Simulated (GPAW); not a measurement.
# HgSe (F-43m) in GPAW: a series of runs, part 2 of 2

GPAW 26.7.0.

**4. Band structure, PBE, spin-orbit coupling, no magnetisation**

The input, run.py:

```python
import numpy as np
from ase.dft.bandgap import bandgap
from ase.io import read, write
from ase.units import GPa
from gpaw import GPAW, PW
from gpaw.spinorbit import soc_eigenstates

atoms = read('HgSe.xyz')

calc = GPAW(mode=PW(600),
            xc='PBE',
            kpts={'size': (6, 6, 6), 'gamma': True},
            occupations={'name': 'fermi-dirac', 'width': 0.05},
            nbands=18,
            convergence={'density': 1e-05, 'energy': 1e-05},
            maxiter=150,
            txt='gpaw.txt')
atoms.calc = calc
energy = atoms.get_potential_energy()
forces = atoms.get_forces()
stress = atoms.get_stress()
calc.write('gs.gpw')
write('result.traj', atoms)
print(f'Energy: {energy:.6f} eV')
print('Forces (eV/A):')
print(forces.round(4))
print('Stress (GPa):', (stress / GPa).round(3))
print('Fermi level:', round(calc.get_fermi_level(), 4), 'eV')
print(f'Gap: {bandgap(calc)[0]:.4f} eV, direct: {bandgap(calc, direct=True)[0]:.4f} eV')

path = atoms.cell.bandpath('GXWKGLUWLK,UX', npoints=100, eps=1e-4)
bs_calc = calc.fixed_density(kpts=path, symmetry='off', nbands=30,
                             convergence={'bands': 'CBM+6.0', 'eigenstates': 1e-6}, txt='bands.txt')
bs = bs_calc.band_structure()
bs.write('bs.json')
print(f'Gap on the path: {bandgap(bs_calc)[0]:.4f} eV')

soc = soc_eigenstates(bs_calc, theta=90, phi=45)
np.savetxt('soc_bands.dat', soc.eigenvalues(), fmt='%.4f')
mesh = soc_eigenstates('gs.gpw', theta=90, phi=45)
np.savetxt('soc_mesh.dat', mesh.eigenvalues(), fmt='%.4f')
print('Fermi level with spin-orbit coupling:', round(mesh.fermi_level, 4), 'eV')
```

The input, HgSe.xyz:

```xyz
2
Lattice="0.0000000000 3.0390000000 3.0390000000 3.0390000000 0.0000000000 3.0390000000 3.0390000000 3.0390000000 0.0000000000" Properties=species:S:1:pos:R:3 pbc="T T T"
Hg     0.0000000000      0.0000000000      0.0000000000
Se     4.5585000000      4.5585000000      4.5585000000
```

Potentials or basis: GPAW PAW data sets (gpaw-data 1.2.1), pw.

The run is started by

```console
> OMP_NUM_THREADS=1 python run.py
```

gpaw.txt:

```text
__  _  _
 | _ |_)|_||  |
 |__||  | ||/\| - 26.7.0

Input parameters:
  mode=PW(ecut=600.0),
  convergence={'density': 1e-05, 'energy': 1e-05},
  kpts=MonkhorstPack(size=(6, 6, 6), gamma=True),
  maxiter=150,
  nbands=18,
  occupations=Occupations(name='fermi-dirac', width=0.05),
  xc=XC(name='PBE')

Diagonalizing LCAO Hamiltonian
Converting LCAO to pw mode

                     Se

       Hg

Atoms  # Å, Bohr magnetons
|   | symbol |        x |        y |        z |    initial magnetic moments |
|---|--------|----------|----------|----------|-----------------------------|
| 0 |     Hg | 0.000000 | 0.000000 | 0.000000 | ( 0.0000,  0.0000,  0.0000) |
| 1 |     Se | 4.558500 | 4.558500 | 4.558500 | ( 0.0000,  0.0000,  0.0000) |

Unit cell  # Å
| periodic |        x |        y |        z |  lengths |    angles |
|----------|----------|----------|----------|----------|-----------|
|      yes | 0.000000 | 3.039000 | 3.039000 | 4.297795 | 60.000000 |
|      yes | 3.039000 | 0.000000 | 3.039000 | 4.297795 | 60.000000 |
|      yes | 3.039000 | 3.039000 | 0.000000 | 4.297795 | 60.000000 |

Number of symmetries: 24
Symmetry operations  # r_c * U_cc + t_c -> r_c
|    | kind |            matrix            |
|----|------|------------------------------|
|  0 |  E   |  1, 0, 0,  0, 1, 0,  0, 0, 1 |
|  1 |  σ   |  1, 0, 0,  0, 0, 1,  0, 1, 0 |
|  2 |  σ   |  1, 0,-1,  0, 1,-1,  0, 0,-1 |
|  3 |  C3  |  1, 0,-1,  0, 0,-1,  0, 1,-1 |
|  4 |  C3  |  1,-1, 0,  0,-1, 1,  0,-1, 0 |
|  5 |  σ   |  1,-1, 0,  0,-1, 0,  0,-1, 1 |
|  6 |  σ   |  0, 1, 0,  1, 0, 0,  0, 0, 1 |
|  7 |  C3  |  0, 1, 0,  0, 0, 1,  1, 0, 0 |
|  8 |  C2  |  0, 1,-1,  1, 0,-1,  0, 0,-1 |
|  9 |  S4  |  0, 1,-1,  0, 0,-1,  1, 0,-1 |
| 10 |  C3  |  0, 0, 1,  1, 0, 0,  0, 1, 0 |
| 11 |  σ   |  0, 0, 1,  0, 1, 0,  1, 0, 0 |
| 12 |  S4  |  0, 0,-1,  1, 0,-1,  0, 1,-1 |
| 13 |  C3  |  0, 0,-1,  0, 1,-1,  1, 0,-1 |
| 14 |  S4  |  0,-1, 1,  1,-1, 0,  0,-1, 0 |
| 15 |  C2  |  0,-1, 1,  0,-1, 0,  1,-1, 0 |
| 16 |  C3  |  0,-1, 0,  1,-1, 0,  0,-1, 1 |
| 17 |  S4  |  0,-1, 0,  0,-1, 1,  1,-1, 0 |
| 18 |  S4  | -1, 1, 0, -1, 0, 1, -1, 0, 0 |
| 19 |  C3  | -1, 1, 0, -1, 0, 0, -1, 0, 1 |
| 20 |  C3  | -1, 0, 1, -1, 1, 0, -1, 0, 0 |
| 21 |  S4  | -1, 0, 1, -1, 0, 0, -1, 1, 0 |
| 22 |  σ   | -1, 0, 0, -1, 1, 0, -1, 0, 1 |
| 23 |  C2  | -1, 0, 0, -1, 0, 1, -1, 1, 0 |

BZ-sampling:
  Number of BZ points: 216
  Number of IBZ points: 16

  Monkhorst-Pack size: [6, 6, 6]
  Monkhorst-Pack shift: [0.08333333333333333, 0.08333333333333333, 0.08333333333333333]

K-points  # in reciprocal-cell coordinates
|     |                                coordinates |     weight |
|-----|--------------------------------------------|------------|
|   0 | (  0.00000000,   0.00000000,   0.00000000) | 0.00462963 |
[... 82 lines left out ...]

    Using partial waves for Se as LCAO basis

Reference energy: -599259.310858  # eV

eigensolver:
  PPCG
  Converge bands: occupied
  niter=2

density mixing:
  MSR1-Mixer
  Pratt-step length: 0.05
  Maximum mixing coefficient: 0.75
  Old densities: 10
  SVD Regularization: 0.005
  Good broyden scale: 1.0
  Trust region scale: 1.0
  Backstep threshold: 4.0
  History deletion threshold: 6.0
  Fourier metric: weight=20.0, sigma=0.015

occupation numbers:
  Fermi-Dirac:
    width: 0.0500  # eV

poisson solver:
  ecut: 4800.0  # eV

xc functional:
  name: PBE with 2 nearest neighbor stencil

convergence criteria:
- Maximum integral of absolute [dens]ity change: 1e-05 electrons / valence electron
- Maximum [total energy] change in last 3 cyles: 1e-05 eV / valence electron
- Maximum integral of absolute [eigenst]ate change: 4e-08 eV^2 / valence electron
maximum number of iterations: 150

SCF iterations
|iter     | |      energy | eigst |  dens |
|---------|-|-------------|-------|-------|
|iter:   1| |   -5.002915 | -0.16 |       |
|iter:   2| |   -4.943314 | -2.21 | -1.36 |
|iter:   3| |   -4.788263 | -1.79 | -1.41 |
|iter:   4| |   -4.802788 | -2.63 | -1.90 |
|iter:   5| |   -4.807962 | -3.16 | -2.29 |
|iter:   6| |   -4.808262 | -4.59 | -3.24 |
|iter:   7| |   -4.808320 | -5.06 | -3.68 |
|iter:   8| |   -4.808321c| -6.66 | -4.33 |
|iter:   9| |   -4.808321c| -7.48c| -4.98 |
|iter:  10| |   -4.808321c| -7.93c| -5.55c|

Converged in 10 steps
Energy contributions relative to reference atoms: (reference = -599259.310858)

Energy contributions:
  Kinetic:          34.716204
  Coulomb:         -28.984179
  Zero:             -2.204329
  External:          0.000000
  Xc:               -8.335520
  Entropy:          -0.000993
  Spinorbit:         0.000000
  ----------------------------
  Free energy:      -4.808817
  Extrapolated:     -4.808321

dipole moment: (-17.492588, -17.492588, -17.492588)  # |e|*Ang

Fermi level: 4.510
Eigenvalues  # (at kpt = [0.000, 0.000, 0.000])
| band index |      eig [eV] | occ [0-2] |
|------------|---------------|-----------|
|          0 |       -58.588 |     2.000 |
|        ... |               |           |
|          5 |        -2.812 |     2.000 |
|          6 |        -2.812 |     2.000 |
|          7 |        -2.093 |     2.000 |
|          8 |        -2.093 |     2.000 |
|          9 |         3.654 |     2.000 |
|         10 |         4.472 |     1.358 |
|         11 |         4.472 |     1.358 |
|         12 |         4.472 |     1.358 |
|         13 |         9.982 |     0.000 |
|         14 |         9.982 |     0.000 |
|         15 |         9.982 |     0.000 |
|         16 |        13.113 |     0.000 |
|         17 |        15.810 |     0.000 |

No gap
No difference between direct/indirect transitions

Forces  # eV/Ang
|        x |       y |       z |
|----------|---------|---------|
| -0.00000 | 0.00000 | 0.00000 |  # Hg   0
| -0.00000 | 0.00000 | 0.00000 |  # Se   1

Stress tensor  # eV/Ang^3
|         x |         y |         z |
|-----------|-----------|-----------|
| -0.031956 | -0.000000 | -0.000000 |
| -0.000000 | -0.031956 |  0.000000 |
| -0.000000 |  0.000000 | -0.031956 |

# Writing to gs.gpw (mode='')
```

bands.txt:

```text
Diagonalizing LCAO Hamiltonian
Converting LCAO to pw mode
convergence criteria:
- Maximum integral of absolute [eigenst]ate change: 1e-06 eV^2 / valence electron
maximum number of iterations: 150

SCF iterations
|iter     | |      energy | eigst |  dens |
|---------|-|-------------|-------|-------|
|iter:   1| |             | -0.05 |       |
[... 105 lines left out ...]
         [0.375     , 0.375     , 0.75      ],
         [0.625     , 0.25      , 0.625     ],
         [0.60416667, 0.20833333, 0.60416667],
         [0.58333333, 0.16666667, 0.58333333],
         [0.5625    , 0.125     , 0.5625    ],
         [0.54166667, 0.08333333, 0.54166667],
         [0.52083333, 0.04166667, 0.52083333],
         [0.5       , 0.        , 0.5       ]])),
  maxiter=150,
  nbands=30,
  occupations=Occupations(name='fermi-dirac', width=0.05),
  symmetry=Symmetry(point_group=False, time_reversal=False),
  xc=XC(name='PBE')
```

Hardware: 1 thread of Intel Xeon 6975P-C (Granite Rapids), shared host.

Results:

```yaml
Free_energy: -4.8088 eV
Pressure: 5.1 GPa
Band_gap_along_the_path: none (metal or under the smearing width)
```

Levels at the corners of the path, in eV from the Fermi level:
| point | band 21 | band 22 | band 23 | band 24 | band 25 | band 26 | band 27 | band 28 |
| --- | --- | --- | --- | --- | --- | --- | --- | --- |
| Γ | -0.25 | -0.25 | -0.01 | -0.01 | -0.01 | -0.01 | 4.42 | 4.42 |
| X | -2.44 | -2.44 | -2.39 | -2.39 | 2.76 | 2.76 | 2.91 | 2.91 |
| W | -3.02 | -2.69 | -2.58 | -2.43 | 3.51 | 3.71 | 4.96 | 5.07 |
| K | -3.11 | -2.88 | -2.03 | -1.94 | 2.86 | 2.94 | 4.39 | 4.40 |
| Γ | -0.25 | -0.25 | -0.01 | -0.01 | -0.01 | -0.01 | 4.42 | 4.42 |
| L | -1.18 | -1.18 | -0.96 | -0.96 | 1.09 | 1.09 | 5.83 | 5.83 |
| U | -3.11 | -2.88 | -2.03 | -1.94 | 2.86 | 2.94 | 4.39 | 4.40 |
| W | -3.02 | -2.69 | -2.58 | -2.43 | 3.51 | 3.71 | 4.96 | 5.07 |
| L | -1.18 | -1.18 | -0.96 | -0.96 | 1.09 | 1.09 | 5.83 | 5.83 |
| K | -3.11 | -2.88 | -2.03 | -1.94 | 2.86 | 2.94 | 4.39 | 4.40 |
| U | -3.11 | -2.88 | -2.03 | -1.94 | 2.86 | 2.94 | 4.39 | 4.40 |
| X | -2.44 | -2.44 | -2.39 | -2.39 | 2.76 | 2.76 | 2.91 | 2.91 |

Caveat: spin-orbit coupling was added after a scalar SCF, so levels and gaps hold it while energy, forces, pressure and moments don't; this program's spin-orbit splittings come out too wide for heavy elements.

**5. Band structure, TASK, spin-orbit coupling, no magnetisation**

run.py, as its differences from that of step 4:

```diff
@@ -10,3 +10,3 @@
 calc = GPAW(mode=PW(600),
-            xc='PBE',
+            xc='MGGA_X_TASK+LDA_C_PW',
             kpts={'size': (6, 6, 6), 'gamma': True},
@@ -30,3 +30,3 @@
 
-path = atoms.cell.bandpath('GXWKGLUWLK,UX', npoints=100, eps=1e-4)
+path = atoms.cell.bandpath('GXWKGLUWLK,UX', npoints=60, eps=1e-4)
 bs_calc = calc.fixed_density(kpts=path, symmetry='off', nbands=30,
@@ -37,5 +37,5 @@
 
-soc = soc_eigenstates(bs_calc, theta=90, phi=45)
+soc = soc_eigenstates(bs_calc, theta=0, phi=0, ignore_xc_potential=True)
 np.savetxt('soc_bands.dat', soc.eigenvalues(), fmt='%.4f')
-mesh = soc_eigenstates('gs.gpw', theta=90, phi=45)
+mesh = soc_eigenstates('gs.gpw', theta=0, phi=0, ignore_xc_potential=True)
 np.savetxt('soc_mesh.dat', mesh.eigenvalues(), fmt='%.4f')
```

HgSe.xyz is that of step 4.

The run is started by

```console
> OMP_NUM_THREADS=1 python run.py
```

Hardware: 1 thread of Intel Xeon 6975P-C (Granite Rapids), shared host.

The run converged. Its results:

* Free energy: 69.7008 eV
* Pressure: 8.2 GPa
* Band gap along the path: none (metal or under the smearing width)

Levels at the corners of the path, in eV from the Fermi level:
```tsv
point	band 22	band 23	band 24	band 25	band 26	band 27
Γ	-0.18	-0.01	-0.01	-0.01	-0.01	5.57
X	-2.59	-2.54	-2.54	3.45	3.45	4.38
W	-2.77	-2.67	-2.53	4.07	4.26	6.42
K	-2.97	-2.15	-2.06	3.59	3.71	5.74
Γ	-0.18	-0.01	-0.01	-0.01	-0.01	5.57
L	-1.24	-1.03	-1.03	1.85	1.85	7.12
U	-2.97	-2.15	-2.06	3.59	3.71	5.74
W	-2.77	-2.67	-2.53	4.07	4.26	6.42
L	-1.24	-1.03	-1.03	1.85	1.85	7.12
K	-2.97	-2.15	-2.06	3.59	3.71	5.74
U	-2.97	-2.15	-2.06	3.59	3.71	5.74
X	-2.59	-2.54	-2.54	3.45	3.45	4.38
```

Caveat: spin-orbit coupling was added after a scalar SCF, so levels and gaps hold it while energy, forces, pressure and moments don't; this program's spin-orbit splittings come out too wide for heavy elements; the PAW data sets were made with another functional, which shifts forces and pressure a little.

**6. Equation of state, BLYP**

The input, run.py:

```python
from ase.eos import EquationOfState
from ase.io import Trajectory, read
from ase.units import GPa
from gpaw import GPAW, PW, setup_paths

setup_paths.insert(0, '.')

atoms = read('POSCAR')

traj = Trajectory('eos.traj', 'w')
volumes, energies = [], []
for x in [0.94, 0.96, 0.98, 1.0, 1.02, 1.04, 1.06]:
    a = atoms.copy()
    a.set_cell(atoms.cell * x**(1 / 3), scale_atoms=True)
    calc = GPAW(mode=PW(600),
                xc='BLYP',
                kpts={'size': (6, 6, 6), 'gamma': True},
                occupations={'name': 'fermi-dirac', 'width': 0.05},
                nbands=18,
                convergence={'density': 1e-05, 'energy': 1e-05},
                eigensolver='davidson',
                maxiter=150,
                txt=f'eos-{x:.2f}.txt')
    a.calc = calc
    energies.append(a.get_potential_energy(force_consistent=True))
    volumes.append(a.get_volume())
    p = -a.get_stress()[:3].mean() / GPa
    calc.write(f'eos-{x:.2f}.gpw')
    traj.write(a)
    print(f'{x:.2f} {volumes[-1]:10.4f} A^3 {energies[-1]:14.6f} eV {p:9.3f} GPa', flush=True)

v0, e0, B = EquationOfState(volumes, energies, eos='birchmurnaghan').fit()
print(f'V0 = {v0:.4f} A^3, E0 = {e0:.6f} eV, B0 = {B / GPa:.2f} GPa')
```

The input, POSCAR:

```
HgSe
1.0
    0.0000000000      3.0390000000      3.0390000000
    3.0390000000      0.0000000000      3.0390000000
    3.0390000000      3.0390000000      0.0000000000
Hg Se
1 1
Direct
    0.0000000000      0.0000000000      0.0000000000
    0.7500000000      0.7500000000      0.7500000000
```

Potentials or basis: PAW data sets generated in the run's folder for this functional, pw.

The run is started by

```console
> gpaw-setup -f BLYP Hg Se
> OMP_NUM_THREADS=1 python run.py
```

It converged, with:

```
Equilibrium volume : outside the volumes run
```

Energy against volume, from the lowest point:
| volume (Å³/atom) | energy (meV/atom) |
| --- | --- |
| 26.383 | 187.57 |
| 26.944 | 142.36 |
| 27.505 | 103.40 |
| 28.067 | 70.29 |
| 28.628 | 42.38 |
| 29.189 | 19.09 |
| 29.751 | 0.00 |

**7. Summary**

```csv
task,level,potentials or basis,spin,band path,band points,spin axis theta (degrees),spin axis phi (degrees),eigensolver,pressure (GPa)
equation of state,M06-L+D4,"GPAW PAW data sets (gpaw-data 1.2.1), pw",off,-,-,-,-,-,-
band structure,vdW-DF2,"GPAW PAW data sets (gpaw-data 1.2.1), pw","SOC, no magnetisation","GXWKGLUWLK,UX",60,90,45,-,-
band structure,PBE,"GPAW PAW data sets (gpaw-data 1.2.1), pw","SOC, no magnetisation","GXWKGLUWLK,UX",100,90,45,-,5.1
band structure,TASK,"GPAW PAW data sets (gpaw-data 1.2.1), pw","SOC, no magnetisation","GXWKGLUWLK,UX",60,0,0,-,8.2
equation of state,BLYP,"PAW data sets generated in the run's folder for this functional, pw",off,-,-,-,-,davidson,-
```

Alike in all rows: cell as given; k mesh 6 × 6 × 6; cutoff (eV) 600; smearing fermi-dirac 0.05 eV.

Caveats: the PAW data sets were made with another functional, which shifts forces and pressure a little (some runs); spin-orbit coupling was added after a scalar SCF, so levels and gaps hold it while energy, forces, pressure and moments don't (some runs); this program's spin-orbit splittings come out too wide for heavy elements (some runs).

Total energies depend on the potentials used, so only differences within one code and one set of settings carry meaning.
